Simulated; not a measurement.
Input of a run:

Contents of input.yaml:

```yaml
crystal:
  lattice:
    - [2.877, 0.0, 0.0]
    - [0.0, 2.877, 0.0]
    - [0.0, 0.0, 3.585]
  atoms:
    - { symbol: Pd, position: [0.5, 0.5, 0.5] }
    - { symbol: Mn, position: [0.0, 0.0, 0.0], spin: 4.0 }
hamiltonian:
  xc: pbe
  pseudopotentials: { kind: paw }
magnetization:
  spin_polarized: true
kpoints:
  mp_grid: { grid: [9, 9, 8] }
scf:
  occupations: { method: gaussian, width: 0.017 }
output:
  forces: true
  stress: true
  eigenvalues: true
```

Potentials or basis: built-in PAW.

Command:

```console
$ dft run input.yaml --threads 2 --pin off --max-ram 5632MiB --backend cpu --events-out ev --progress --plain --runs-dir out
```

Question: Estimate the site moments.

Answer: Pd +0.35; Mn +3.90 μB.

Question: What does it give for the pressure?

Answer: 3.0 GPa.

Question: What does it give for the band gap on the k mesh?

Answer: None (metal or under the smearing width).

Question: Predict the net moment.

Answer: 4.36 μB per cell.

Stress tensor (GPa, compression positive):
```
 4.64  0.00  0.00
 0.00  4.64  0.00
 0.00  0.00 -0.31
```

Timing: the PBE single point behind this (2 atoms in its input) needed 2.4 s (wall time) on 2 threads of Intel Xeon 6975P-C (Granite Rapids), with a peak memory of 0.42 GiB. The host was shared, so the time is rough. The program was a development build.
